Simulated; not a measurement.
SrN$_{2}$, DFT, PBE, all-electron LAPW, scalar-relativistic, run on 1 thread of Arm Neoverse V1 on a shared host.

The geometry is COD entry 1534678, unchecked; take it as a test cell.

Command: `dft run input.yaml --threads 1 --pin off --max-ram 4096MiB --backend cpu --events-out ev --progress --plain --runs-dir out`

```yaml
crystal:
  lattice:
    - [-1.90595, 1.90595, 3.1413]
    - [1.90595, -1.90595, 3.1413]
    - [1.90595, 1.90595, -3.1413]
  atoms:
    - { symbol: Sr, position: [0.0, 0.0, 0.0] }
    - { symbol: "N", position: [0.4024, 0.4024, 0.0] }
    - { symbol: "N", position: [0.5976, 0.5976, 0.0] }
kpoints:
  mp_grid: { grid: [11, 11, 11] }
  band_path:
    path:
      - [0.0, 0.0, 0.0]
      - [0.0, 0.0, 0.5]
      - [0.25, 0.25, 0.25]
      - [0.0, 0.5, 0.0]
      - [0.0, 0.0, 0.0]
      - [0.5, 0.5, -0.5]
      - [0.3420331288, 0.6579668712, -0.3420331288]
      - [-0.3420331288, 0.3420331288, 0.3420331288]
      - [0.0, 0.0, 0.0]
    npoints: 14
scf:
  occupations: { method: fermi_dirac, width: 0.01 }
hamiltonian:
  xc: pbe
  pseudopotentials: { kind: all_electron, lapw: { basis_error: 0.0005 } }
output:
  forces: true
  stress: true
  eigenvalues: true
  populations: true
  dos: { projected: true, de: 0.2, e_range: [-14, 8] }
```

Problem. How large is the problem that the program sets up?

Solution. 126 irreducible k-points, 2567 plane waves at Γ, 26 bands.

Problem. About how long does it take, and how much memory does it use?

Solution. 4.4 min of wall time for 9 SCF iterations, with a peak of 1.6 GiB. Times on shared machines scatter by tens of per cent.

Problem. And the same cell and mesh by frozen-core PAW, asked for forces, stress, eigenvalues, efg, populations, bader, dos, write_density, write_potential, elf and the same band path, on the same hardware?

Solution. 27 s, peak memory 0.4 GiB.

Problem. And the same cell and mesh by crystal-made all-electron datasets, asked for forces, stress, eigenvalues, efg and the same band path, on the same hardware?

Solution. 67 s, peak memory 1.3 GiB.
